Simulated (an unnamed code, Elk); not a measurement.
**TiPd: eigenvalues along the path**

```
Ti Pd
1.0
     3.17580    0.00000    0.00000
     0.00000    3.17580    0.00000
     0.00000    0.00000    3.17580
Ti Pd
1 1
Direct
  0.50000 0.50000 0.50000
  0.00000 0.00000 0.00000
```

Atom numbers follow the list: Ti1, Pd2.

The cell is the one relaxed in the Materials Project (mp-11546), not relaxed further here; entries there can be hypothetical.

Spin polarisation is left out, and whether a magnetic state lies lower isn't shown here.

Level of theory: DFT, PBE, all-electron APW+lo, Dirac cores, scalar-relativistic bands (Elk 11.2.3 with local patches).

The runs use a Γ-centred 10×10×10 k mesh, Fermi–Dirac smearing of 0.0272 eV, R·Kmax = 8 on the mean sphere radius, lmax = 10, no spin polarisation; the unnamed code's LAPW agrees with Elk's plain run of this crystal in finding no gap (where the two part, Elk's levels and gaps are left out).

Path points, in fractions of the reciprocal vectors: Γ (0.000, 0.000, 0.000), X (0.000, 0.500, 0.000), M (0.500, 0.500, 0.000), R (0.500, 0.500, 0.500). Levels in eV from the Fermi level; bands 9 to 25, counted from the lowest band of the run. The gap is zero.

```
# k(1/Å) point b9 b10 b11 b12 b13 b14 b15 b16 b17 b18 b19 b20 b21 b22 b23 b24 b25
0.000 Γ -7.30 -5.10 -5.10 -2.99 -2.99 -2.99 0.44 0.44 2.11 2.11 2.11 8.06 8.06 8.06 15.08 15.08 17.03
0.082 - -7.27 -5.08 -5.08 -3.00 -3.00 -2.99 0.42 0.45 2.07 2.07 2.10 7.90 8.14 8.14 15.08 15.16 17.14
0.165 - -7.18 -5.05 -5.02 -3.01 -3.01 -2.97 0.37 0.47 1.94 1.94 2.07 7.46 8.38 8.38 15.08 15.33 17.51
0.247 - -7.02 -4.99 -4.94 -3.04 -3.04 -2.94 0.29 0.50 1.76 1.76 2.03 6.84 8.76 8.76 15.09 15.43 18.12
0.330 - -6.81 -4.92 -4.82 -3.07 -3.07 -2.91 0.17 0.53 1.55 1.55 1.97 6.13 9.24 9.24 15.10 15.45 17.71
0.412 - -6.55 -4.82 -4.67 -3.11 -3.11 -2.86 0.02 0.55 1.32 1.32 1.90 5.40 9.82 9.82 15.11 15.40 17.31
0.495 - -6.25 -4.71 -4.51 -3.15 -3.15 -2.81 -0.14 0.54 1.09 1.09 1.82 4.70 10.46 10.46 15.13 15.33 16.94
0.577 - -5.92 -4.60 -4.33 -3.19 -3.19 -2.76 -0.31 0.47 0.89 0.89 1.75 4.07 11.16 11.16 15.16 15.26 16.60
0.659 - -5.59 -4.48 -4.14 -3.22 -3.22 -2.71 -0.47 0.32 0.71 0.71 1.67 3.57 11.90 11.90 15.19 15.22 16.30
0.742 - -5.28 -4.37 -3.93 -3.25 -3.25 -2.67 -0.62 0.09 0.56 0.56 1.61 3.22 12.66 12.66 15.22 15.24 16.05
0.824 - -5.04 -4.29 -3.72 -3.28 -3.28 -2.63 -0.74 -0.20 0.45 0.45 1.56 3.01 13.44 13.44 15.27 15.31 15.84
0.907 - -4.88 -4.23 -3.54 -3.29 -3.29 -2.60 -0.82 -0.44 0.39 0.39 1.53 2.91 14.19 14.19 15.36 15.40 15.67
0.989 X -4.83 -4.21 -3.47 -3.29 -3.29 -2.60 -0.85 -0.53 0.37 0.37 1.53 2.88 14.66 14.66 15.42 15.48 15.56
1.072 - -4.81 -4.20 -3.64 -3.31 -3.12 -2.64 -0.81 -0.56 0.40 0.41 1.53 2.88 13.96 14.68 14.74 15.48 15.65
1.154 - -4.77 -4.17 -3.87 -3.34 -2.86 -2.73 -0.70 -0.63 0.50 0.53 1.56 2.88 13.01 13.82 14.72 15.42 15.70
1.237 - -4.73 -4.10 -4.09 -3.40 -2.88 -2.58 -0.71 -0.54 0.62 0.71 1.62 2.88 12.07 12.91 14.80 15.31 15.58
1.319 - -4.72 -4.32 -3.94 -3.47 -3.04 -2.27 -0.79 -0.33 0.75 0.92 1.69 2.87 11.18 12.04 14.90 15.17 15.42
1.401 - -4.74 -4.53 -3.72 -3.55 -3.22 -1.93 -0.86 -0.11 0.86 1.15 1.77 2.86 10.34 11.22 15.00 15.02 15.21
1.484 - -4.77 -4.72 -3.63 -3.44 -3.39 -1.56 -0.91 0.12 0.94 1.38 1.85 2.83 9.56 10.45 14.81 14.99 15.17
1.566 - -4.89 -4.82 -3.71 -3.54 -3.11 -1.16 -0.94 0.35 0.97 1.59 1.93 2.78 8.88 9.76 14.61 14.75 15.33
1.649 - -5.03 -4.87 -3.78 -3.67 -2.77 -0.95 -0.74 0.54 0.94 1.78 2.00 2.69 8.29 9.16 14.41 14.51 15.49
1.731 - -5.14 -4.92 -3.84 -3.78 -2.43 -0.92 -0.33 0.71 0.85 1.94 2.06 2.58 7.82 8.66 14.24 14.30 15.64
1.814 - -5.22 -4.95 -3.89 -3.86 -2.15 -0.86 0.05 0.70 0.82 2.06 2.11 2.44 7.48 8.30 14.11 14.14 15.77
1.896 - -5.27 -4.98 -3.91 -3.91 -1.97 -0.76 0.36 0.55 0.87 2.13 2.14 2.31 7.27 8.07 14.03 14.03 15.86
1.978 M -5.29 -4.98 -3.92 -3.92 -1.91 -0.71 0.49 0.49 0.87 2.15 2.15 2.25 7.20 8.00 14.00 14.00 15.89
2.061 - -5.27 -4.98 -3.92 -3.91 -1.97 -0.77 0.41 0.50 0.87 2.12 2.15 2.31 7.26 8.08 14.02 14.04 15.86
2.143 - -5.22 -4.95 -3.90 -3.85 -2.13 -0.96 0.26 0.53 0.84 2.02 2.15 2.49 7.37 8.37 14.09 14.16 15.69
2.225 - -5.16 -4.91 -3.86 -3.77 -2.37 -1.28 0.13 0.56 0.78 1.88 2.14 2.76 7.44 8.91 14.19 14.37 15.33
2.308 - -5.10 -4.85 -3.81 -3.65 -2.65 -1.70 0.04 0.58 0.68 1.69 2.13 3.12 7.47 9.65 14.32 14.65 14.81
2.390 - -5.07 -4.76 -3.75 -3.51 -2.95 -2.15 0.01 0.56 0.58 1.50 2.12 3.54 7.48 10.50 14.21 14.47 15.00
2.472 - -5.11 -4.65 -3.68 -3.36 -3.25 -2.59 0.02 0.46 0.57 1.30 2.11 4.00 7.49 11.44 13.56 14.61 15.41
2.555 - -5.21 -4.56 -3.60 -3.54 -3.21 -2.94 0.07 0.38 0.55 1.14 2.10 4.48 7.49 12.42 12.90 14.75 15.87
2.637 - -5.39 -4.52 -3.82 -3.51 -3.16 -3.07 0.14 0.36 0.53 1.02 2.10 4.98 7.50 12.24 13.41 14.88 16.37
2.719 - -5.65 -4.54 -4.07 -3.43 -3.26 -2.96 0.17 0.46 0.51 0.97 2.09 5.48 7.52 11.58 14.38 15.00 16.88
2.801 - -5.95 -4.61 -4.30 -3.34 -3.25 -2.89 0.18 0.50 0.67 0.99 2.09 5.96 7.56 10.94 15.03 15.40 17.34
2.884 - -6.26 -4.70 -4.51 -3.26 -3.20 -2.86 0.20 0.48 0.93 1.10 2.09 6.43 7.61 10.32 15.13 16.26 17.21
2.966 - -6.56 -4.80 -4.69 -3.18 -3.14 -2.86 0.24 0.47 1.21 1.27 2.10 6.87 7.68 9.73 15.18 16.62 17.03
3.048 - -6.81 -4.90 -4.83 -3.12 -3.09 -2.89 0.30 0.46 1.48 1.49 2.10 7.26 7.77 9.20 15.20 16.10 17.69
3.131 - -7.02 -4.98 -4.95 -3.06 -3.04 -2.93 0.36 0.46 1.71 1.74 2.10 7.59 7.87 8.74 15.19 15.67 17.99
3.213 - -7.18 -5.04 -5.03 -3.03 -3.01 -2.96 0.40 0.45 1.92 1.94 2.11 7.84 7.96 8.38 15.15 15.35 17.45
3.295 - -7.27 -5.08 -5.08 -3.00 -3.00 -2.99 0.43 0.45 2.06 2.07 2.11 8.01 8.03 8.14 15.10 15.15 17.13
3.377 Γ -7.30 -5.10 -5.10 -2.99 -2.99 -2.99 0.44 0.44 2.11 2.11 2.11 8.06 8.06 8.06 15.08 15.08 17.03
3.459 - -7.27 -5.08 -5.08 -3.00 -3.00 -2.99 0.44 0.44 2.04 2.10 2.10 8.05 8.05 8.08 15.13 15.13 17.13
3.541 - -7.18 -5.04 -5.04 -3.02 -3.02 -2.96 0.43 0.43 1.87 2.05 2.05 8.02 8.02 8.13 15.26 15.26 17.43
3.622 - -7.03 -4.97 -4.97 -3.06 -3.06 -2.92 0.41 0.41 1.61 1.98 1.98 7.97 7.97 8.19 15.49 15.49 17.91
3.704 - -6.82 -4.87 -4.87 -3.11 -3.11 -2.89 0.39 0.39 1.32 1.89 1.89 7.91 7.91 8.25 15.80 15.80 18.07
3.785 - -6.57 -4.75 -4.75 -3.18 -3.18 -2.88 0.37 0.37 1.06 1.77 1.77 7.82 7.82 8.29 16.19 16.19 17.59
3.867 - -6.27 -4.61 -4.61 -3.26 -3.26 -2.90 0.37 0.37 0.87 1.64 1.64 7.72 7.72 8.31 16.60 16.60 17.08
3.949 - -5.93 -4.45 -4.45 -3.35 -3.35 -2.98 0.38 0.38 0.80 1.51 1.51 7.60 7.60 8.31 16.31 16.31 17.29
4.030 - -5.58 -4.28 -4.28 -3.46 -3.46 -3.11 0.41 0.41 0.85 1.37 1.37 7.48 7.48 8.30 15.67 15.67 17.90
4.112 - -5.21 -4.11 -4.11 -3.56 -3.56 -3.26 0.43 0.43 1.04 1.26 1.26 7.36 7.36 8.27 15.00 15.00 17.30
4.193 - -4.87 -3.96 -3.96 -3.64 -3.64 -3.39 0.43 0.43 1.19 1.19 1.32 7.24 7.24 8.22 14.33 14.33 16.12
4.275 - -4.60 -3.89 -3.89 -3.63 -3.63 -3.44 0.36 0.36 1.20 1.20 1.71 7.14 7.14 8.16 13.67 13.67 15.00
4.357 - -4.47 -3.94 -3.94 -3.49 -3.49 -3.33 0.23 0.23 1.28 1.28 2.16 7.07 7.07 8.10 13.03 13.03 13.95
4.438 - -4.45 -4.02 -4.02 -3.32 -3.32 -3.09 0.06 0.06 1.41 1.41 2.67 7.02 7.02 8.01 12.41 12.41 12.99
4.520 - -4.48 -4.10 -4.10 -3.15 -3.15 -2.80 -0.15 -0.15 1.56 1.56 3.23 7.01 7.01 7.91 11.81 11.81 12.13
4.601 - -4.49 -4.17 -4.17 -2.97 -2.97 -2.50 -0.37 -0.37 1.73 1.73 3.83 7.05 7.05 7.78 11.24 11.24 11.40
4.683 - -4.49 -4.22 -4.22 -2.78 -2.78 -2.24 -0.60 -0.60 1.89 1.89 4.47 7.14 7.14 7.63 10.69 10.69 10.80
4.764 - -4.47 -4.27 -4.27 -2.60 -2.60 -2.03 -0.84 -0.84 2.03 2.03 5.15 7.28 7.28 7.47 10.18 10.18 10.33
4.846 - -4.43 -4.30 -4.30 -2.40 -2.40 -1.87 -1.07 -1.07 2.15 2.15 5.86 7.31 7.48 7.48 9.69 9.69 9.97
4.928 - -4.39 -4.33 -4.33 -2.21 -2.21 -1.76 -1.31 -1.31 2.23 2.23 6.54 7.26 7.72 7.72 9.24 9.24 9.64
5.009 - -4.36 -4.34 -4.34 -2.01 -2.01 -1.70 -1.53 -1.53 2.29 2.29 6.85 7.64 8.01 8.01 8.83 8.83 9.15
5.091 R -4.35 -4.35 -4.35 -1.86 -1.86 -1.68 -1.68 -1.68 2.31 2.31 6.86 8.21 8.21 8.21 8.59 8.59 8.59
5.173 - -4.36 -4.34 -4.34 -2.06 -1.96 -1.66 -1.61 -1.48 2.28 2.30 6.85 7.68 7.77 8.25 8.61 9.02 9.13
5.255 - -4.39 -4.33 -4.32 -2.31 -2.14 -1.60 -1.51 -1.22 2.20 2.27 6.67 7.01 7.45 8.37 8.67 9.39 9.88
5.338 - -4.44 -4.31 -4.29 -2.56 -2.35 -1.52 -1.42 -0.97 2.07 2.22 6.20 6.35 7.50 8.57 8.78 9.60 10.69
5.420 - -4.50 -4.29 -4.24 -2.80 -2.58 -1.43 -1.34 -0.72 1.91 2.16 5.66 5.73 7.72 8.84 8.93 9.77 11.55
5.502 - -4.55 -4.25 -4.17 -3.02 -2.83 -1.34 -1.26 -0.50 1.71 2.09 5.11 5.17 8.02 9.13 9.16 9.95 12.46
5.585 - -4.59 -4.20 -4.09 -3.22 -3.08 -1.28 -1.19 -0.29 1.48 2.02 4.58 4.67 8.39 9.38 9.54 10.17 13.41
5.667 - -4.62 -4.14 -4.00 -3.41 -3.33 -1.27 -1.13 -0.12 1.24 1.96 4.05 4.23 8.80 9.68 9.96 10.43 14.39
5.749 - -4.62 -4.07 -3.92 -3.57 -3.55 -1.32 -1.06 0.02 0.97 1.91 3.55 3.85 9.26 10.04 10.42 10.73 15.39
5.831 - -4.59 -3.99 -3.92 -3.71 -3.64 -1.43 -1.00 0.13 0.71 1.87 3.06 3.54 9.75 10.45 10.92 11.09 16.38
5.914 - -4.54 -4.09 -3.90 -3.84 -3.54 -1.59 -0.94 0.22 0.43 1.83 2.58 3.29 10.28 10.90 11.44 11.51 17.28
5.996 - -4.46 -4.27 -3.94 -3.80 -3.39 -1.80 -0.87 0.17 0.29 1.79 2.14 3.12 10.85 11.40 11.98 11.99 17.95
6.078 - -4.43 -4.35 -4.03 -3.69 -3.22 -2.05 -0.81 -0.09 0.32 1.71 1.73 3.00 11.45 11.94 12.51 12.55 18.18
6.161 - -4.57 -4.21 -4.09 -3.57 -3.04 -2.31 -0.75 -0.33 0.35 1.31 1.67 2.93 12.09 12.51 13.10 13.13 17.93
6.243 - -4.68 -4.14 -4.04 -3.47 -2.88 -2.58 -0.69 -0.54 0.36 0.95 1.61 2.89 12.76 13.11 13.72 13.74 17.24
6.325 - -4.76 -4.18 -3.85 -3.38 -2.85 -2.73 -0.71 -0.62 0.36 0.65 1.56 2.88 13.47 13.72 14.32 14.43 16.56
6.408 - -4.81 -4.20 -3.64 -3.32 -3.11 -2.63 -0.81 -0.56 0.37 0.44 1.53 2.87 14.17 14.31 14.93 15.13 15.92
6.490 X -4.83 -4.21 -3.47 -3.29 -3.29 -2.60 -0.85 -0.53 0.37 0.37 1.53 2.88 14.66 14.66 15.42 15.48 15.56
7.889 R -4.35 -4.35 -4.35 -1.86 -1.86 -1.68 -1.68 -1.68 2.31 2.31 6.86 8.21 8.21 8.21 8.59 8.59 8.59
7.965 - -4.36 -4.34 -4.34 -2.09 -1.86 -1.66 -1.66 -1.49 2.28 2.31 6.86 7.77 7.77 8.18 8.68 9.03 9.03
8.041 - -4.40 -4.32 -4.32 -2.41 -1.87 -1.61 -1.61 -1.28 2.19 2.30 6.86 7.19 7.19 8.10 8.94 9.62 9.62
8.117 - -4.46 -4.30 -4.30 -2.75 -1.87 -1.52 -1.52 -1.11 2.06 2.30 6.60 6.60 6.86 8.02 9.35 10.20 10.20
8.193 - -4.55 -4.26 -4.26 -3.10 -1.87 -1.40 -1.40 -0.97 1.90 2.29 6.02 6.02 6.88 7.96 9.89 10.78 10.78
8.269 - -4.65 -4.22 -4.22 -3.45 -1.88 -1.24 -1.24 -0.88 1.72 2.29 5.45 5.45 6.91 7.92 10.53 11.34 11.34
8.345 - -4.76 -4.17 -4.17 -3.78 -1.89 -1.06 -1.06 -0.81 1.54 2.28 4.90 4.90 6.95 7.91 11.25 11.87 11.87
8.421 - -4.87 -4.12 -4.12 -4.08 -1.89 -0.84 -0.84 -0.77 1.38 2.27 4.37 4.37 7.00 7.91 12.04 12.37 12.37
8.498 - -4.98 -4.34 -4.07 -4.07 -1.90 -0.74 -0.60 -0.60 1.23 2.27 3.86 3.86 7.05 7.92 12.82 12.82 12.86
8.574 - -5.08 -4.57 -4.02 -4.02 -1.90 -0.72 -0.34 -0.34 1.10 2.26 3.38 3.38 7.10 7.94 13.22 13.22 13.70
8.650 - -5.17 -4.75 -3.98 -3.98 -1.90 -0.72 -0.07 -0.07 1.00 2.25 2.93 2.93 7.14 7.96 13.54 13.54 14.50
8.726 - -5.23 -4.88 -3.95 -3.95 -1.90 -0.72 0.19 0.19 0.93 2.26 2.55 2.55 7.18 7.98 13.79 13.79 15.20
8.802 - -5.27 -4.96 -3.93 -3.93 -1.91 -0.71 0.40 0.40 0.88 2.26 2.27 2.27 7.20 7.99 13.94 13.94 15.70
8.878 M -5.29 -4.98 -3.92 -3.92 -1.91 -0.71 0.49 0.49 0.87 2.15 2.15 2.25 7.20 8.00 14.00 14.00 15.89
```

Wall-clock times with 2 atoms in the input: unnamed code, 29 s on one thread (processor not recorded). Each time covers all that its run computed. Some hosts were shared, so the times are rough. The unnamed code was a development build.
